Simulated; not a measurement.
How long does this run take?

```yaml
crystal:
  lattice:
    - [0.0, 4.3087709578, 4.3087709578]
    - [4.3087709578, 0.0, 4.3087709578]
    - [4.3087709578, 4.3087709578, 0.0]
  atoms:
    - { symbol: Mn, position: [0.0, 0.0, 0.0], spin: 5.0 }
    - { symbol: Mn, position: [0.25, 0.25, 0.25], spin: 5.0 }
    - { symbol: Rh, position: [0.625, 0.625, 0.125] }
    - { symbol: Rh, position: [0.625, 0.625, 0.625] }
    - { symbol: Rh, position: [0.625, 0.125, 0.625] }
    - { symbol: Rh, position: [0.125, 0.625, 0.625] }
    - { symbol: O, position: [0.3868393133, 0.83948206, 0.3868393133] }
    - { symbol: O, position: [0.3868393133, 0.3868393133, 0.3868393133] }
    - { symbol: O, position: [0.3868393133, 0.3868393133, 0.83948206] }
    - { symbol: O, position: [0.8631606867, 0.8631606867, 0.41051794] }
    - { symbol: O, position: [0.8631606867, 0.41051794, 0.8631606867] }
    - { symbol: O, position: [0.83948206, 0.3868393133, 0.3868393133] }
    - { symbol: O, position: [0.8631606867, 0.8631606867, 0.8631606867] }
    - { symbol: O, position: [0.41051794, 0.8631606867, 0.8631606867] }
magnetization:
  spin_polarized: true
kpoints:
  mp_grid: { grid: [5, 5, 5] }
scf:
  occupations: { method: fermi_dirac, width: 0.02 }
hamiltonian:
  xc: r2scan
  pseudopotentials: { kind: paw, frozen_core: stored }
output:
  forces: true
  stress: true
  populations: true
  efg: { quadrupole_moments_barn: { Mn: 0.33, O: -0.02558 } }
```

```sh
dft run input.yaml --threads 1 --pin off --max-ram 3072MiB --backend cpu --events-out ev --progress --plain --runs-dir out
```

It runs on 1 thread of AMD EPYC (Zen 3) (x86_64; 62 cores open to the job, memory cap 3.0 GiB, no GPU), a shared host with a load of 0.9 a core.

Problem. Estimate the wall time and the peak memory.

Solution. About 2.6 min of wall time (2.6 min of CPU time) and 1.1 GiB. The run holds 146 valence electrons in 94 bands, about 4015 plane waves a k-point and 10 irreducible k-points, and took 17 SCF iterations. Times on a shared host vary by tens of per cent.
